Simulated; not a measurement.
Free-standing chains of the atoms of YSb, named by their start (strip: triangular double chain, ladder: square double chain); atoms and period are relaxed, and energies count from relaxed bulk YSb (Fm-3m, 29.85 Å³/atom, gap on the mesh 0.00 eV).

Method: DFT PBE, scalar-relativistic, plane waves, PAW.

Plane waves to 420 eV, a k mesh through Γ of 1×1×13 on the computed 2-atom cell and Gaussian smearing (0.05 eV); collinear spin from starting moments 1.5 0.5 μB.

Start (zigzag chain):

```
CELL_PARAMETERS angstrom
10.30000 0.00000 0.00000
0.00000 9.30000 0.00000
0.00000 0.00000 5.02549
ATOMIC_POSITIONS crystal
Y 0.43901 0.50000 0.00000
Sb 0.56099 0.50000 0.50000
```

Q: Give the relaxed structure and its energy.

A: The free energy falls by 50 meV/atom.

- excess energy (eV per host atom): 2.067
- period (Å): 4.239
- gap on the mesh (eV): 0.49
- size of the moment (μB per cell): 0.00

Relaxed structure:
```
Y Sb
1.0
    10.30000    0.00000    0.00000
     0.00000    9.30000    0.00000
     0.00000    0.00000    4.23877
Y Sb
1 1
Cartesian
  4.2162 4.6500 0.0000
  6.0838 4.6500 2.1194
```

Spin-orbit coupling is left out, which matters for the bands of heavy elements. An odd mesh misses points on the zone edge, so a gap read on it can be too wide.

Each run keeps its start's symmetry and one magnetic start, so lower states can exist.

It took 73 s on 2 threads of Intel(R) Xeon(R) Platinum 8259CL CPU @ 2.50GHz (Skylake/Cascade Lake) (shared host), peak memory 0.75 GiB.